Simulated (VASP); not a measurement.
# NbC (Niobocarbide) (Fm-3m) in VASP: further runs, part 2 of 2

VASP 6.6.1.

### Step 3. Relaxation of cell and atoms, PBE

This run uses another cell than the first one, of 11.16 Å³/atom, 1.029 times its volume.

File INCAR:

```
SYSTEM = NbC
PREC = Accurate
ENCUT = 600
EDIFF = 1E-6
ISMEAR = 1
SIGMA = 0.1
LREAL = .FALSE.
LASPH = .TRUE.
NELM = 80
ALGO = Normal
ISIF = 3
LWAVE = .FALSE.
LCHARG = .FALSE.
GGA = PE
IBRION = 2
NSW = 90
EDIFFG = -0.01
```

File KPOINTS:

```
regular mesh
0
G
  14 14 14
  0 0 0
```

File POSCAR:

```
NbC
1.0
    0.0000000000      2.2345500000      2.2345500000
    2.2345500000      0.0000000000      2.2345500000
    2.2345500000      2.2345500000      0.0000000000
Nb C
1 1
Direct
    0.0000000000      0.0000000000      0.0000000000
    0.5000000000      0.5000000000      0.5000000000
```

Potentials or basis: VASP PAW PBE potentials, release 64 (Nb_sv, C).

Command:

```console
> cat potpaw_PBE.64/Nb_sv/POTCAR potpaw_PBE.64/C/POTCAR > POTCAR
> mpirun -np 1 vasp_std > vasp.out
```

OUTCAR:

```text
SYSTEM = NbC
   PREC = Accurate
   ENCUT = 600
   EDIFF = 1E-6
   ISMEAR = 1
   LREAL = .FALSE.
   LASPH = .TRUE.
   NELM = 80
   ISIF = 3
   GGA = PE
   IBRION = 2
   NSW = 90
   EDIFFG = -0.01

 ion  position               nearest neighbor table
   1  0.000  0.000  0.000-   2 2.23   2 2.23   2 2.23   2 2.23   2 2.23   2 2.23
   2  0.500  0.500  0.500-   1 2.23   1 2.23   1 2.23   1 2.23   1 2.23   1 2.23

  LATTYP: Found a face centered cubic cell.
 ALAT       =     4.4691000000

  Lattice vectors:

 A1 = (   0.0000000000,   2.2345500000,   2.2345500000)
 A2 = (   2.2345500000,   0.0000000000,   2.2345500000)
 A3 = (   2.2345500000,   2.2345500000,   0.0000000000)

Analysis of symmetry for initial positions (statically):
[... 6 lines left out ...]

 Subroutine GETGRP returns: Found 48 space group operations
 (whereof 48 operations were pure point group operations)
[... 262 lines left out ...]
      4     -19.0284      2.00000
      5      -0.9571      2.00000
      6      11.1640      2.00000
      7      11.1640      2.00000
      8      11.1640      2.00000
      9      12.2306      2.00012
     10      12.2306      2.00012
     11      12.2306      2.00012
     12      12.8041     -0.00110
[... 331 lines left out ...]
 k-point    24 :       0.2857    0.1429    0.0000
  band No.  band energies     occupation
      1     -43.2548      2.00000
      2     -19.4347      2.00000
      3     -19.1293      2.00000
      4     -19.1156      2.00000
      5       0.5228      2.00000
      6       7.2796      2.00000
      7       8.8395      2.00000
      8       9.4435      2.00000
      9      11.3488      2.00000
     10      13.5832     -0.00000
     11      14.6000      0.00000
     12      16.0855      0.00000

 [... further k-points ...]

------------------------ aborting loop because EDIFF is reached ----------------------------------------

  FORCE on cell =-STRESS in cart. coord.  units (eV):
  Direction    XX          YY          ZZ          XY          YZ          ZX
  --------------------------------------------------------------------------------------
  -------------------------------------------------------------------------------------
  Total        0.0011865      0.0011865      0.0011865     -0.0000000     -0.0000000      0.0000000
  in kB        0.0844399      0.0844399      0.0844399     -0.0000000     -0.0000000      0.0000000
  external PRESSURE =       0.0844399 kB  Pullay stress =       0.0000000 kB
[... 17 lines left out ...]
  FREE ENERGIE OF THE ION-ELECTRON SYSTEM (eV)
  ---------------------------------------------------
  free  energy   TOTEN  =       -20.5461163089 eV

  energy  without entropy=      -20.5452728456  energy(sigma->0) =      -20.54583515

 reached required accuracy - stopping structural energy minimisation
```

CONTCAR:

```text
NbC
   1.00000000000000
    -0.0000000000000000    2.2411451739627504    2.2411451739627504
     2.2411451739627504   -0.0000000000000000    2.2411451739627504
     2.2411451739627504    2.2411451739627504   -0.0000000000000000
  Nb              C
     1     1
Direct
     0.0000000000000000    0.0000000000000000    0.0000000000000000
     0.5000000000000000    0.5000000000000000    0.5000000000000000

  0.00000000E+00  0.00000000E+00  0.00000000E+00
  0.00000000E+00  0.00000000E+00  0.00000000E+00
```

Run time: 98 s. Hardware: 1 thread of AMD EPYC 7R13 (Zen 3), shared host; peak memory 0.16 GiB.

Results:

- Free energy: -20.5461 eV
- Relaxed volume: 11.26 Å³/atom
- Relaxed cell: a = 3.169 Å, b = 3.169 Å, c = 3.169 Å, α = 60.00°, β = 60.00°, γ = 60.00°
- Space group after relaxing (to 0.05 Å): Fm-3m (No. 225)
- Energy gained by relaxing: 0.8 meV/atom
- Ionic steps: 3
- Pressure after relaxing: 0.0 GPa
- Band gap on the k mesh: none (metal or under the smearing width)

The path:
| step | energy change (eV) | largest force (eV/Å) | pressure (GPa) | volume (Å³) |
| --- | --- | --- | --- | --- |
| 1 | 0.0000 | 0.0000 | 2.62 | 22.32 |
| 2 | 0.0048 | 0.0000 | -5.08 | 22.91 |
| 3 | -0.0016 | 0.0000 | 0.01 | 22.51 |

Final structure:
```
Nb C
1.0
     0.00000    2.24115    2.24115
     2.24115    0.00000    2.24115
     2.24115    2.24115    0.00000
Nb C
1 1
Direct
  0.00000 0.00000 0.00000
  0.50000 0.50000 0.50000
```

Levels at points of the mesh, in eV from the Fermi level:
```tsv
k point	band 7	band 8	band 9	band 10	band 11	band 12
(0.00, 0.00, 0.00)	-1.37	-1.37	-0.31	-0.31	-0.31	0.27
(0.50, 0.00, 0.00)	-5.16	-5.16	2.03	2.03	3.44	5.68
(0.50, 0.50, 0.00)	-3.94	-1.40	-1.40	1.88	3.11	3.11
```

### Step 4. Relaxation of cell and atoms, PBE

This run uses another cell than the first one, of 11.26 Å³/atom, 1.038 times its volume.

Changes to INCAR since step 3:

```diff
@@ -3,3 +3,3 @@
 ENCUT = 600
-EDIFF = 1E-6
+EDIFF = 1E-7
 ISMEAR = 1
@@ -16,2 +16,2 @@
 NSW = 90
-EDIFFG = -0.01
+EDIFFG = -0.005
```

KPOINTS is that of step 3.

File POSCAR:

```
NbC                                     
1.0
   -0.0000000000      2.2411451740      2.2411451740
    2.2411451740     -0.0000000000      2.2411451740
    2.2411451740      2.2411451740     -0.0000000000
  Nb              C             
     1     1
Direct
     0.0000000000000000    0.0000000000000000    0.0000000000000000
     0.5000000000000000    0.5000000000000000    0.5000000000000000
```

Command:

```console
> cat potpaw_PBE.64/Nb_sv/POTCAR potpaw_PBE.64/C/POTCAR > POTCAR
> mpirun -np 1 vasp_std > vasp.out
```

Run time: 44 s. Hardware: 1 thread of AMD EPYC 7R13 (Zen 3), shared host; peak memory 0.15 GiB.

Results (log left out):

```yaml
Free_energy: -20.5464 eV
Pressure_after_relaxing: 0.0 GPa
Band_gap_on_the_k_mesh: none (metal or under the smearing width)
```

Final structure:
```cif
data_structure
_symmetry_space_group_name_H-M 'P 1'
_symmetry_Int_Tables_number 1
_cell_length_a 3.1695
_cell_length_b 3.1695
_cell_length_c 3.1695
_cell_angle_alpha 60.000
_cell_angle_beta 60.000
_cell_angle_gamma 60.000
_cell_volume 22.51
loop_
_atom_site_label
_atom_site_type_symbol
_atom_site_fract_x
_atom_site_fract_y
_atom_site_fract_z
_atom_site_occupancy
Nb1 Nb 0.00000 0.00000 0.00000 1
C1 C 0.50000 0.50000 0.50000 1
```

Levels at points of the mesh, in eV from the Fermi level:
| k point | band 5 | band 6 | band 7 | band 8 | band 9 | band 10 | band 11 | band 12 |
| --- | --- | --- | --- | --- | --- | --- | --- | --- |
| (0.00, 0.00, 0.00) | -13.49 | -1.37 | -1.37 | -1.37 | -0.31 | -0.31 | -0.31 | 0.27 |
| (0.50, 0.00, 0.00) | -9.88 | -7.59 | -5.16 | -5.16 | 2.03 | 2.03 | 3.44 | 5.68 |
| (0.50, 0.50, 0.00) | -12.14 | -4.21 | -3.94 | -1.40 | -1.40 | 1.88 | 3.11 | 3.11 |

Caveat: the relaxation stopped at its first step, so nothing moved.
